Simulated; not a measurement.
Method: DFT r2SCAN, scalar-relativistic, plane waves, PAW. Settings: cutoff 500 eV, Γ-centred meshes no coarser than 0.19 Å⁻¹ for metals and 0.3 Å⁻¹ for insulators (2π included), Gaussian smearing.

These are static lattice energies at zero pressure. Larger cells and other orderings weren't all tried, so the list isn't exhaustive. For metals, differences of a few meV/atom aren't resolved. No run is spin-polarised.

16 distinct structures were compared, and 2 of them are shown here.

Problem. Order these relaxed structures of Ti by energy, lowest first, with the energy over the lowest of them.
A.

```cif
data_structure
_symmetry_space_group_name_H-M 'P6/mmm'
_symmetry_Int_Tables_number 191
_cell_length_a 4.5677
_cell_length_b 4.5677
_cell_length_c 2.8244
_cell_angle_alpha 90.000
_cell_angle_beta 90.000
_cell_angle_gamma 120.000
_cell_volume 51.03
loop_
_atom_site_label
_atom_site_type_symbol
_atom_site_symmetry_multiplicity
_atom_site_Wyckoff_symbol
_atom_site_fract_x
_atom_site_fract_y
_atom_site_fract_z
_atom_site_occupancy
Ti1 Ti 1 a 0.00000 0.00000 0.00000 1
Ti2 Ti 2 d 0.33333 0.66667 0.50000 1
```

B.

```cif
data_structure
_symmetry_space_group_name_H-M 'Fm-3m'
_symmetry_Int_Tables_number 225
_cell_length_a 4.1103
_cell_length_b 4.1103
_cell_length_c 4.1103
_cell_angle_alpha 90.000
_cell_angle_beta 90.000
_cell_angle_gamma 90.000
_cell_volume 69.44
loop_
_atom_site_label
_atom_site_type_symbol
_atom_site_symmetry_multiplicity
_atom_site_Wyckoff_symbol
_atom_site_fract_x
_atom_site_fract_y
_atom_site_fract_z
_atom_site_occupancy
Ti1 Ti 4 a 0.00000 0.00000 0.00000 1
```

Solution. A (0 meV/atom), B (88 meV/atom).

Timing: 30 of the runs behind this (r2SCAN cell relaxation) took 7 s to 7.3 min of wall time each (median 63 s), on 1 to 8 threads of various Arm Neoverse and Intel Xeon processors (where recorded). Some hosts were shared with other jobs. The program was a development build.
